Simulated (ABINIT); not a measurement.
TePd in ABINIT: convergence with pawecutdg

Input of the first run (pawecutdg 22 Ha); the others differ in this setting and in those tied to it:

Contents of run.abi:

```
# Pseudopotentials
pp_dirpath "./"
pseudos "Te.GGA_PBE-JTH.xml, Pd.GGA_PBE-JTH.xml"

# Structure
acell 3*1.0 Angstrom
rprim
     4.1521000000     0.0000000000     0.0000000000
    -2.0760500000     3.5958240791     0.0000000000
     0.0000000000     0.0000000000     5.6719000000
ntypat 2
znucl 52 46
natom 4
typat 1 1 2 2
xred
     0.6666666667     0.3333333333     0.7500000000
     0.3333333333     0.6666666667     0.2500000000
     0.0000000000     0.0000000000     0.5000000000
     0.0000000000     0.0000000000     0.0000000000

# Plane-wave basis
ecut 22.0
pawecutdg 22.0
pawxcdev 0

# k points
kptopt 1
ngkpt 7 7 5
nshiftk 1
shiftk 0.0 0.0 0.0

# Exchange and correlation
ixc -116133

# Bands and occupations
nband 29
occopt 7
tsmear 0.1 eV

# SCF cycle
nstep 100
tolvrs 1.0e-9

# Output
iomode 3
prtwf 0
prtden 0
prteig 0
prtebands 0
enunit 2
```

Potentials or basis: JTH PAW PBE v2.0.

Command:

```sh
$ abinit run.abi > log 2>&1
```

Hardware: 1 thread of Arm Neoverse V2, on a shared host.

| pawecutdg | energy less the tightest run, at zero smearing (meV/atom) | SCF cycles | CPU time (s) | peak memory (GiB) |
| --- | --- | --- | --- | --- |
| 22 Ha | -0.12 | 24 | 150 | 0.16 |
| 26.4 | -0.15 | 25 | 150 | 0.17 |
| 33 | -0.06 | 25 | 150 | 0.18 |
| 39.6 | -0.08 | 26 | 160 | 0.19 |
| 48.4 | -0.04 | 26 | 160 | 0.21 |
| 59.4 | -0.01 | 26 | 160 | 0.26 |
| 72.6 | 0.00 | 26 | 160 | 0.29 |

Against the tightest run, the energy stays within 1 meV/atom from 22 Ha on. The tightest run that finished is the yardstick and may itself not be fully converged.

 The run has no spin-orbit coupling, so splittings on Te are missing.
